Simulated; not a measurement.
# How far is PAW off for NbN?

```xyz
2
Lattice="-0.0439 2.1726 2.1726 2.1726 -0.0439 2.1726 2.1726 2.1726 -0.0439" Properties=species:S:1:pos:R:3 pbc="T T T"
Nb    2.1506    2.1506    2.1506
N     0.0000    0.0000    0.0000
```

Atom numbers follow the list: Nb1, N2.

The cell comes from COD entry 1538667, which wasn't checked; take it as a given geometry. The listed cell was then made from it by scaling, straining or moving an atom.

Levels of theory: DFT, PBE, PAW with the program's default frozen-core files, scalar-relativistic; DFT, PBE, all-electron LAPW, scalar-relativistic.

For PAW: a Γ-centred 13×13×13 k mesh, Fermi–Dirac smearing of 0.08 eV, cutoff 420 eV, no spin polarisation. LAPW targets a basis error of 0.25 meV/atom. The runs share mesh, smearing and spin set-up. Plane-wave (PAW) pressures include the program's estimate of the Pulay term.

Stress and pressure are positive in compression.

The change that made this cell: equal xy, yz and zx engineering shear strains of -2 %.

PAW results:

| quantity | PAW |
| --- | --- |
| pressure (GPa) | 7.24 |
| stress yz (GPa) | 1.84 |
| stress xz (GPa) | 1.84 |
| stress xy (GPa) | 1.84 |

(1) What does all-electron LAPW give for the same quantities?

Results:

(1) 
```csv
quantity,LAPW
pressure (GPa),7.20
stress yz (GPa),1.85
stress xz (GPa),1.85
stress xy (GPa),1.85
```

Cost: of two timed runs behind this (inputs of 2 atoms), the shorter took 4.4 s of wall time and the longer 44 s, on one thread of Intel Xeon Platinum 8488C (Sapphire Rapids). Launch command: `dft run input.yaml --threads 1 --pin off --max-ram 3072MiB --backend cpu --events-out ev --progress --plain --runs-dir out`. The hosts were shared, so the times are rough. The program was a development build.
